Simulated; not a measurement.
The system is Si2W.

```
W Si
1.0
    -1.60690    1.60690    3.91495
     1.60690   -1.60690    3.91495
     1.60690    1.60690   -3.91495
W Si
1 2
Direct
  0.00000 0.00000 0.00000
  0.66530 0.66530 0.00000
  0.33470 0.33470 0.00000
```

Base run:

- Program: an electronic-structure code
- Functional: r2SCAN
- Potentials or basis: all-electron LAPW, scalar-relativistic
- Cutoff: 218 eV (chosen from the basis error)
- Basis error allowed: 0.002 eV/atom
- k mesh: 12 × 12 × 12
- Occupations: fermi-dirac, width 0.05 eV
- Spin: no spin polarisation

Its results: pressure -1.3 GPa; largest force 0.024 eV/Å.

Q: After a change of settings the same cell gave: pressure -2.0 GPa; largest force 0.019 eV/Å. Which change was it?
A. functional from r2SCAN to PBE
B. functional from r2SCAN to LDA
C. functional from r2SCAN to PBEsol

A: C.

Time and hardware: 4 timed runs behind this (inputs of 3 atoms) took 37 to 44 s of wall time each, on 2 threads of Arm Neoverse V1. The hosts were shared, and the program was a development build.
